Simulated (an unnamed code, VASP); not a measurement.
# Si53MoN72 (Mo_Si): VASP beside the unnamed code

Aim: how closely do two programs agree when they are given the same cell, functional and k mesh? Of the first pair: The structure shown is the start of the unnamed-code relaxation below; VASP solves that cell, so the two are compared at the walk's first step.

Method: plane waves, with VASP 6.6.1 beside it; PBEsol, in the unnamed code.

### Step 1. The starting structure

The cell holds 126 atoms: 53 Si, 72 N and 1 Mo. Cell: a = 13.206 Å, b = 13.206 Å, c = 8.731 Å, α = 90.0°, β = 90.0°, γ = 120.0°. It derives from Si3N4 (Si3N4 (P6_3/m)). Nearest the centre at fractional (0.353, 0.473, 0.583): Mo126 at 0.05 Å, N79 at 1.69 Å, N112 at 1.74 Å, N84 at 1.76 Å, N88 at 1.77 Å, Si2 at 2.87 Å, Si37 at 2.89 Å, Si31 at 2.98 Å. The cell carries charge +2.

### Step 2. The unnamed code: relaxation, PBEsol

The unnamed code runs on its PAW soft_1 files.

The two programs are compared at the cell with which this relaxation starts, whose forces are those of its first step.

input.yaml reads:

```yaml
crystal:
  lattice:
    - [11.43668588, 6.60297367, 0.0]
    - [-11.43668588, 6.60297367, 0.0]
    - [0.0, 0.0, 8.73076733]
  atoms:
    - { symbol: Si, position: [0.01950046, 0.80655545, 0.25] }
    - { symbol: Si, position: [0.3528338, 0.47322211, 0.25] }
    - { symbol: Si, position: [0.68616713, 0.13988878, 0.25] }
    - { symbol: Si, position: [0.21294502, 0.01950046, 0.08333333] }
    - { symbol: Si, position: [0.54627835, 0.68616713, 0.08333333] }
    - { symbol: Si, position: [0.87961168, 0.3528338, 0.08333333] }
    - { symbol: Si, position: [0.13988878, 0.45372165, 0.08333333] }
    - { symbol: Si, position: [0.47322211, 0.12038832, 0.08333333] }
    - { symbol: Si, position: [0.80655545, 0.78705498, 0.08333333] }
    - { symbol: Si, position: [0.19344455, 0.21294502, 0.25] }
    - { symbol: Si, position: [0.52677789, 0.87961168, 0.25] }
    - { symbol: Si, position: [0.86011122, 0.54627835, 0.25] }
    - { symbol: Si, position: [0.12038832, 0.6471662, 0.25] }
    - { symbol: Si, position: [0.45372165, 0.31383287, 0.25] }
    - { symbol: Si, position: [0.78705498, 0.98049954, 0.25] }
    - { symbol: Si, position: [0.31383287, 0.86011122, 0.08333333] }
    - { symbol: Si, position: [0.6471662, 0.52677789, 0.08333333] }
    - { symbol: Si, position: [0.98049954, 0.19344455, 0.08333333] }
    - { symbol: "N", position: [0.0, 0.66666667, 0.25] }
    - { symbol: "N", position: [0.33333333, 0.33333333, 0.25] }
    - { symbol: "N", position: [0.66666667, 0.0, 0.25] }
    - { symbol: "N", position: [0.0, 0.33333333, 0.08333333] }
    - { symbol: "N", position: [0.33333333, 0.0, 0.08333333] }
    - { symbol: "N", position: [0.66666667, 0.66666667, 0.08333333] }
    - { symbol: "N", position: [0.21345843, 0.45653274, 0.25] }
    - { symbol: "N", position: [0.54679176, 0.12319941, 0.25] }
    - { symbol: "N", position: [0.8801251, 0.78986608, 0.25] }
    - { symbol: "N", position: [0.09025902, 0.8801251, 0.08333333] }
    - { symbol: "N", position: [0.42359235, 0.54679176, 0.08333333] }
    - { symbol: "N", position: [0.75692569, 0.21345843, 0.08333333] }
    - { symbol: "N", position: [0.12319941, 0.57640765, 0.08333333] }
    - { symbol: "N", position: [0.45653274, 0.24307431, 0.08333333] }
    - { symbol: "N", position: [0.78986608, 0.90974098, 0.08333333] }
    - { symbol: "N", position: [0.21013392, 0.09025902, 0.25] }
    - { symbol: "N", position: [0.54346726, 0.75692569, 0.25] }
    - { symbol: "N", position: [0.87680059, 0.42359235, 0.25] }
    - { symbol: "N", position: [0.1198749, 0.21013392, 0.08333333] }
    - { symbol: "N", position: [0.45320824, 0.87680059, 0.08333333] }
    - { symbol: "N", position: [0.78654157, 0.54346726, 0.08333333] }
    - { symbol: "N", position: [0.24307431, 0.78654157, 0.25] }
    - { symbol: "N", position: [0.57640765, 0.45320824, 0.25] }
    - { symbol: "N", position: [0.90974098, 0.1198749, 0.25] }
    - { symbol: Si, position: [0.01950046, 0.80655545, 0.58333333] }
    - { symbol: Mo, position: [0.3528338, 0.47322211, 0.58333333], spin: 2.0 }
    - { symbol: Si, position: [0.68616713, 0.13988878, 0.58333333] }
    - { symbol: Si, position: [0.21294502, 0.01950046, 0.41666667] }
    - { symbol: Si, position: [0.54627835, 0.68616713, 0.41666667] }
    - { symbol: Si, position: [0.87961168, 0.3528338, 0.41666667] }
    - { symbol: Si, position: [0.13988878, 0.45372165, 0.41666667] }
    - { symbol: Si, position: [0.47322211, 0.12038832, 0.41666667] }
    - { symbol: Si, position: [0.80655545, 0.78705498, 0.41666667] }
    - { symbol: Si, position: [0.19344455, 0.21294502, 0.58333333] }
    - { symbol: Si, position: [0.52677789, 0.87961168, 0.58333333] }
    - { symbol: Si, position: [0.86011122, 0.54627835, 0.58333333] }
    - { symbol: Si, position: [0.12038832, 0.6471662, 0.58333333] }
    - { symbol: Si, position: [0.45372165, 0.31383287, 0.58333333] }
    - { symbol: Si, position: [0.78705498, 0.98049954, 0.58333333] }
    - { symbol: Si, position: [0.31383287, 0.86011122, 0.41666667] }
    - { symbol: Si, position: [0.6471662, 0.52677789, 0.41666667] }
    - { symbol: Si, position: [0.98049954, 0.19344455, 0.41666667] }
    - { symbol: "N", position: [0.0, 0.66666667, 0.58333333] }
    - { symbol: "N", position: [0.33333333, 0.33333333, 0.58333333] }
    - { symbol: "N", position: [0.66666667, 0.0, 0.58333333] }
    - { symbol: "N", position: [0.0, 0.33333333, 0.41666667] }
    - { symbol: "N", position: [0.33333333, 0.0, 0.41666667] }
    - { symbol: "N", position: [0.66666667, 0.66666667, 0.41666667] }
    - { symbol: "N", position: [0.21345843, 0.45653274, 0.58333333] }
    - { symbol: "N", position: [0.54679176, 0.12319941, 0.58333333] }
    - { symbol: "N", position: [0.8801251, 0.78986608, 0.58333333] }
    - { symbol: "N", position: [0.09025902, 0.8801251, 0.41666667] }
    - { symbol: "N", position: [0.42359235, 0.54679176, 0.41666667] }
    - { symbol: "N", position: [0.75692569, 0.21345843, 0.41666667] }
    - { symbol: "N", position: [0.12319941, 0.57640765, 0.41666667] }
    - { symbol: "N", position: [0.45653274, 0.24307431, 0.41666667] }
    - { symbol: "N", position: [0.78986608, 0.90974098, 0.41666667] }
    - { symbol: "N", position: [0.21013392, 0.09025902, 0.58333333] }
    - { symbol: "N", position: [0.54346726, 0.75692569, 0.58333333] }
    - { symbol: "N", position: [0.87680059, 0.42359235, 0.58333333] }
    - { symbol: "N", position: [0.1198749, 0.21013392, 0.41666667] }
    - { symbol: "N", position: [0.45320824, 0.87680059, 0.41666667] }
    - { symbol: "N", position: [0.78654157, 0.54346726, 0.41666667] }
    - { symbol: "N", position: [0.24307431, 0.78654157, 0.58333333] }
    - { symbol: "N", position: [0.57640765, 0.45320824, 0.58333333] }
    - { symbol: "N", position: [0.90974098, 0.1198749, 0.58333333] }
    - { symbol: Si, position: [0.01950046, 0.80655545, 0.91666667] }
    - { symbol: Si, position: [0.3528338, 0.47322211, 0.91666667] }
    - { symbol: Si, position: [0.68616713, 0.13988878, 0.91666667] }
    - { symbol: Si, position: [0.21294502, 0.01950046, 0.75] }
    - { symbol: Si, position: [0.54627835, 0.68616713, 0.75] }
    - { symbol: Si, position: [0.87961168, 0.3528338, 0.75] }
    - { symbol: Si, position: [0.13988878, 0.45372165, 0.75] }
    - { symbol: Si, position: [0.47322211, 0.12038832, 0.75] }
    - { symbol: Si, position: [0.80655545, 0.78705498, 0.75] }
    - { symbol: Si, position: [0.19344455, 0.21294502, 0.91666667] }
    - { symbol: Si, position: [0.52677789, 0.87961168, 0.91666667] }
    - { symbol: Si, position: [0.86011122, 0.54627835, 0.91666667] }
    - { symbol: Si, position: [0.12038832, 0.6471662, 0.91666667] }
    - { symbol: Si, position: [0.45372165, 0.31383287, 0.91666667] }
    - { symbol: Si, position: [0.78705498, 0.98049954, 0.91666667] }
    - { symbol: Si, position: [0.31383287, 0.86011122, 0.75] }
    - { symbol: Si, position: [0.6471662, 0.52677789, 0.75] }
    - { symbol: Si, position: [0.98049954, 0.19344455, 0.75] }
    - { symbol: "N", position: [0.0, 0.66666667, 0.91666667] }
    - { symbol: "N", position: [0.33333333, 0.33333333, 0.91666667] }
    - { symbol: "N", position: [0.66666667, 0.0, 0.91666667] }
    - { symbol: "N", position: [0.0, 0.33333333, 0.75] }
    - { symbol: "N", position: [0.33333333, 0.0, 0.75] }
    - { symbol: "N", position: [0.66666667, 0.66666667, 0.75] }
    - { symbol: "N", position: [0.21345843, 0.45653274, 0.91666667] }
    - { symbol: "N", position: [0.54679176, 0.12319941, 0.91666667] }
    - { symbol: "N", position: [0.8801251, 0.78986608, 0.91666667] }
    - { symbol: "N", position: [0.09025902, 0.8801251, 0.75] }
    - { symbol: "N", position: [0.42359235, 0.54679176, 0.75] }
    - { symbol: "N", position: [0.75692569, 0.21345843, 0.75] }
    - { symbol: "N", position: [0.12319941, 0.57640765, 0.75] }
    - { symbol: "N", position: [0.45653274, 0.24307431, 0.75] }
    - { symbol: "N", position: [0.78986608, 0.90974098, 0.75] }
    - { symbol: "N", position: [0.21013392, 0.09025902, 0.91666667] }
    - { symbol: "N", position: [0.54346726, 0.75692569, 0.91666667] }
    - { symbol: "N", position: [0.87680059, 0.42359235, 0.91666667] }
    - { symbol: "N", position: [0.1198749, 0.21013392, 0.75] }
    - { symbol: "N", position: [0.45320824, 0.87680059, 0.75] }
    - { symbol: "N", position: [0.78654157, 0.54346726, 0.75] }
    - { symbol: "N", position: [0.24307431, 0.78654157, 0.91666667] }
    - { symbol: "N", position: [0.57640765, 0.45320824, 0.91666667] }
    - { symbol: "N", position: [0.90974098, 0.1198749, 0.91666667] }
  host:
    repeats: [1, 1, 3]
    atoms:
      - { symbol: Si, position: [0.01950046, 0.80655545, 0.75] }
      - { symbol: Si, position: [0.3528338, 0.47322211, 0.75] }
      # ... 40 more atoms of the perfect host
total_charge: 2
basis:
  ecutwfc: 420
  xc_grid: 2
hamiltonian:
  xc: pbesol
  pseudopotentials: { kind: paw, paw: { folder: soft_1 }, xc_functional: pbe }
kpoints:
  mp_grid: { grid: [1, 1, 1], shift: [0.25, 0.25, 0.25] }
magnetization:
  spin_polarized: true
  initial_magnetization: 2
  spin_locking: { lock_magnetization: hard }
scf:
  occupations: { method: fixed }
  max_iter: 80
output:
  forces: true
  charged_corrections:
    epsilon: [4.29, 4.29, 4.37]
    static_epsilon: [8.29, 8.29, 8.25]
    defect_position: [0.352834, 0.473222, 0.583333]
relax:
  f_tol: 0.02
  max_steps: 80
  random_displacement: { amplitude: 0.05, seed: 1937 }
checkpoint:
  write: "../qp2_M2.relax.run"
  compress: false
  write_wavefunctions: true
  write_every: 100000
```

The run is started by

```
> dft run input.yaml --threads 4 --pin off --max-ram 15073MiB --backend cpu --events-out ev --progress --plain --runs-dir out
```

Numbers of over 12 decimals in the logs are rounded to 6 here.

Output:

```text
Engine: dft, x86_64-unknown-linux-gnu
Pseudopotentials: kind: paw
Pseudopotential: Si, paw, valence charge 4, recommended cutoff 420 eV (normal), soft_1/Si.paw
Pseudopotential: N, paw, valence charge 5, recommended cutoff 420 eV (normal), soft_1/N.paw
Pseudopotential: Mo, paw, valence charge 14, recommended cutoff 420 eV (normal), soft_1/Mo.paw
Functional definition: PBEsol
  exchange = pbesol_x
  correlation = pbesol_c
Crystal: 126 atoms, lattice volume = 1318.628 Å³
Basis set: ecut = 420 eV, 25805 PW (Γ), exchange–correlation on 180×180×120 points (8 copies of the dense FFT grid, shifted against one another)
Bands: 419, of which v1, the nominal top of the filled ones, is band 292 counted from 1 (291 counted from 0)
Symmetry: 1 space group operations
k-points: 1
Non-local potential: Si, projectors of the file, l = 0: 2, l = 1: 2, l = 2: 1
Non-local potential: N, projectors of the file, l = 0: 2, l = 1: 2, l = 2: 1
Non-local potential: Mo, projectors of the file, l = 0: 3, l = 1: 2, l = 2: 2, l = 3: 1
PAW form: soft (Blöchl's): semilocal exchange-correlation on the pseudo side does not see the compensation charge
PAW frozen core: Si, regenerated for the run's functional, and the local potential with it (the file was generated under x = pbe(κ = 0.804, μ = 0.219515), c = pbe(β = 0.066725))
PAW frozen core: N, regenerated for the run's functional, and the local potential with it (the file was generated under x = pbe(κ = 0.804, μ = 0.219515), c = pbe(β = 0.066725))
PAW frozen core: Mo, regenerated for the run's functional, and the local potential with it (the file was generated under x = pbe(κ = 0.804, μ = 0.219515), c = pbe(β = 0.066725))
PAW one-centre angular grid: Si, 110 points (default); XC on 64 Gauss nodes
PAW one-centre angular grid: N, 110 points (default); XC on 64 Gauss nodes
PAW one-centre angular grid: Mo, 590 points (default); XC on 64 Gauss nodes
Initial density: superposition of atomic densities (chi_scale 0.1, normalization cell, long waves kept (reshape's long-wave potential 0.08 eV rms))
Starting moments: Σ|m| = 2 μB on 1 of 126 sites
Initial wavefunctions: pseudopotential atomic-orbital guess
Functional: x = pbesol(κ = 0.804, μ = 0.123457), c = pbesol(β = 0.046)
SCF iter   1: F=—  HF=-65347.428631 eV  |F-HF|=—  |Δ(HF+E_count)|=         —  Δρ=7.76e-2 (↑7.76e-2 ↓7.56e-2)  dr2=3.20e2  dr2_m=9.68e-1  M=2.000 μB ∫|m|=2.131 μB  β_m=0.30  ethr=3.10e-3  ⟨swp⟩=6.0  Hψ=3312  notcnv=0  defer=247
preconditioner: auto → Resta (q_TF=auto, 2.382 Å⁻¹)  ε∞=3.6  [insulator: Δε(μ)=0.038 eV  Ē_g=15.287 eV  n_scr=282 (ndim 8)  ℏωp=24.5 eV  f_vac=0.010  ε∞_Penn≈3.6]
spin=Collinear: Resta preconditioning applied to the charge; magnetization (m = ρ↑ − ρ↓) channel mixes plain (no charge-response kernel on spin).
SCF iter   2: F=—  HF=-65269.848437 eV  |F-HF|=—  |Δ(HF+E_count)|=    7.76e1  Δρ=3.93e-2 (↑3.93e-2 ↓3.86e-2)  dr2=7.97e1  dr2_m=4.76e-1  M=2.000 μB ∫|m|=2.147 μB  β_m=0.44  ethr=3.10e-3  ⟨swp⟩=3.0  Hψ=1444  notcnv=0  defer=250
SCF iter   3: F=—  HF=-65247.358383 eV  |F-HF|=—  |Δ(HF+E_count)|=    2.25e1  Δρ=1.50e-2 (↑1.44e-2 ↓1.50e-2)  dr2=6.04e0  dr2_m=1.16e-1  M=2.000 μB ∫|m|=2.170 μB  β_m=0.66  ethr=3.10e-3  ⟨swp⟩=3.0  Hψ=1301  notcnv=0  defer=250
SCF iter   4: F=—  HF=-65247.128298 eV  |F-HF|=—  |Δ(HF+E_count)|=   2.30e-1  Δρ=1.07e-2 (↑4.85e-3 ↓1.07e-2)  dr2=5.24e0  dr2_m=1.84e-1  M=2.000 μB ∫|m|=2.241 μB  β_m=0.53  ethr=1.04e-3  ⟨swp⟩=2.5  Hψ=1291  notcnv=0  defer=249
SCF iter   5: F=—  HF=-65246.464822 eV  |F-HF|=—  |Δ(HF+E_count)|=   6.63e-1  Δρ=4.59e-3 (↑1.60e-3 ↓4.59e-3)  dr2=8.27e-1  dr2_m=4.33e-2  M=2.000 μB ∫|m|=2.177 μB  β_m=0.49  ethr=8.97e-4  ⟨swp⟩=2.5  Hψ=972  notcnv=0  defer=249
SCF iter   6: F=—  HF=-65246.390764 eV  |F-HF|=—  |Δ(HF+E_count)|=   7.41e-2  Δρ=2.05e-3 (↑9.34e-4 ↓2.05e-3)  dr2=1.56e-1  dr2_m=1.05e-2  M=2.000 μB ∫|m|=2.146 μB  β_m=0.63  ethr=1.42e-4  ⟨swp⟩=2.5  Hψ=907  notcnv=0  defer=249
SCF iter   7: F=—  HF=-65246.423406 eV  |F-HF|=—  |Δ(HF+E_count)|=   3.26e-2  Δρ=2.11e-3 (↑8.20e-4 ↓2.11e-3)  dr2=2.19e-1  dr2_m=8.08e-3  M=2.000 μB ∫|m|=2.144 μB  β_m=0.53  ethr=2.68e-5  ⟨swp⟩=3.0  Hψ=1045  notcnv=0  defer=250
SCF iter   8: F=—  HF=-65246.410171 eV  |F-HF|=—  |Δ(HF+E_count)|=   1.32e-2  Δρ=4.57e-4 (↑4.29e-4 ↓4.57e-4)  dr2=1.15e-2  dr2_m=2.19e-4  M=2.000 μB ∫|m|=2.136 μB  β_m=0.64  ethr=2.68e-5  ⟨swp⟩=2.0  Hψ=795  notcnv=0  defer=250
SCF iter   9: F=—  HF=-65246.419438 eV  |F-HF|=—  |Δ(HF+E_count)|=   9.27e-3  Δρ=4.81e-4 (↑1.86e-4 ↓4.81e-4)  dr2=9.99e-3  dr2_m=4.96e-4  M=2.000 μB ∫|m|=2.138 μB  β_m=0.59  ethr=1.97e-6  ⟨swp⟩=2.0  Hψ=1080  notcnv=0  defer=250
SCF iter  10: F=—  HF=-65246.420164 eV  |F-HF|=—  |Δ(HF+E_count)|=   7.26e-4  Δρ=3.21e-4 (↑7.68e-5 ↓3.21e-4)  dr2=4.41e-3  dr2_m=2.65e-4  M=2.000 μB ∫|m|=2.139 μB  β_m=0.60  ethr=1.71e-6  ⟨swp⟩=2.0  Hψ=988  notcnv=0  defer=246
[...]
- { symbol: N, position: [0.333107, 0.332845, 0.250737] }
    - { symbol: N, position: [0.667371, 0.00132435, 0.249758] }
    - { symbol: N, position: [-0.0005706, 0.333026, 0.082948] }
    - { symbol: N, position: [0.332960, -7.185464371536887e-5, 0.082964] }
    - { symbol: N, position: [0.666413, 0.667205, 0.082923] }
    - { symbol: N, position: [0.212576, 0.456178, 0.249404] }
    - { symbol: N, position: [0.546353, 0.121508, 0.248870] }
    - { symbol: N, position: [0.880515, 0.790419, 0.249156] }
    - { symbol: N, position: [0.090511, 0.879346, 0.082861] }
    - { symbol: N, position: [0.423626, 0.548560, 0.083046] }
    - { symbol: N, position: [0.756838, 0.214093, 0.082708] }
    - { symbol: N, position: [0.121899, 0.576022, 0.083212] }
    - { symbol: N, position: [0.457067, 0.243224, 0.082867] }
    - { symbol: N, position: [0.790001, 0.910160, 0.082988] }
    - { symbol: N, position: [0.210083, 0.089665, 0.249829] }
    - { symbol: N, position: [0.546974, 0.761691, 0.247748] }
    - { symbol: N, position: [0.876370, 0.423391, 0.249496] }
    - { symbol: N, position: [0.120099, 0.210224, 0.082862] }
    - { symbol: N, position: [0.452877, 0.877924, 0.083096] }
    - { symbol: N, position: [0.785360, 0.542961, 0.082711] }
    - { symbol: N, position: [0.242291, 0.786038, 0.249606] }
    - { symbol: N, position: [0.575380, 0.454198, 0.249523] }
    - { symbol: N, position: [0.909713, 0.119911, 0.249502] }
    - { symbol: Si, position: [0.020059, 0.806324, 0.582855] }
    - { symbol: Mo, position: [0.366199, 0.478220, 0.583014] }
    - { symbol: Si, position: [0.686155, 0.139992, 0.582712] }
    - { symbol: Si, position: [0.211874, 0.017279, 0.415338] }
    - { symbol: Si, position: [0.553713, 0.693984, 0.412920] }
    - { symbol: Si, position: [0.878690, 0.352634, 0.416120] }
    - { symbol: Si, position: [0.137772, 0.453951, 0.414538] }
    - { symbol: Si, position: [0.473599, 0.118577, 0.415557] }
    - { symbol: Si, position: [0.809209, 0.789154, 0.416328] }
    - { symbol: Si, position: [0.187952, 0.205298, 0.582847] }
    - { symbol: Si, position: [0.525857, 0.880051, 0.583068] }
    - { symbol: Si, position: [0.858999, 0.545181, 0.582670] }
    - { symbol: Si, position: [0.119699, 0.646603, 0.583171] }
    - { symbol: Si, position: [0.457093, 0.309828, 0.582845] }
    - { symbol: Si, position: [0.787412, 0.980867, 0.582968] }
    - { symbol: Si, position: [0.313046, 0.858834, 0.416362] }
    - { symbol: Si, position: [0.646638, 0.527766, 0.415232] }
    - { symbol: Si, position: [0.979868, 0.192956, 0.416031] }
    - { symbol: N, position: [-0.00106816, 0.665744, 0.582822] }
[...]
- { symbol: Si, position: [0.019210, 0.806049, 0.916788] }
    - { symbol: Si, position: [0.350719, 0.471351, 0.923634] }
    - { symbol: Si, position: [0.686634, 0.141006, 0.916262] }
    - { symbol: Si, position: [0.211881, 0.017280, 0.750206] }
    - { symbol: Si, position: [0.553744, 0.693975, 0.753090] }
    - { symbol: Si, position: [0.878728, 0.352649, 0.749222] }
    - { symbol: Si, position: [0.137758, 0.453972, 0.751738] }
[...]
- { symbol: Si, position: [0.527087, 0.882155, 0.917058] }
    - { symbol: Si, position: [0.858427, 0.545054, 0.915909] }
    - { symbol: Si, position: [0.119471, 0.647106, 0.916946] }
    - { symbol: Si, position: [0.454495, 0.313844, 0.916460] }
    - { symbol: Si, position: [0.787243, 0.980828, 0.916568] }
    - { symbol: Si, position: [0.313052, 0.858867, 0.749922] }
    - { symbol: Si, position: [0.646640, 0.527817, 0.750320] }
    - { symbol: Si, position: [0.979875, 0.192983, 0.749763] }
[...]
- { symbol: N, position: [0.546941, 0.761657, 0.918285] }
    - { symbol: N, position: [0.876414, 0.423421, 0.915866] }
    - { symbol: N, position: [0.119259, 0.209328, 0.749539] }
    - { symbol: N, position: [0.452974, 0.876939, 0.750011] }
    - { symbol: N, position: [0.784380, 0.541539, 0.748549] }
    - { symbol: N, position: [0.242302, 0.786059, 0.916736] }
    - { symbol: N, position: [0.575377, 0.454229, 0.916109] }
    - { symbol: N, position: [0.909716, 0.119946, 0.916367] }
```

The job ended after 12 min (4 threads of Intel Xeon Platinum 8259CL at 2.50GHz (Skylake/Cascade Lake), shared host; peak memory 5.7 GiB).

The column dr2 measures how far the density is from self-consistency, as an energy; F and HF (Harris–Foulkes) agree once it is small.

(Part 1 of 2 ends here.)

[Lines on the potential files, build, host, timing and source positions are cut from VASP's logs without a mark.]

[Logs are printed without paths, hosts, clocks, repeated set-up lines and the standing remarks that a program may print on its own settings, such as how far it seeks lower states.]

[Hosts, paths, dates, database ids (printed as entryN), source tags and the programs' standing remarks are cut or masked in the printed files.]

[VASP runs that did not converge can be left out without a line of their own.]
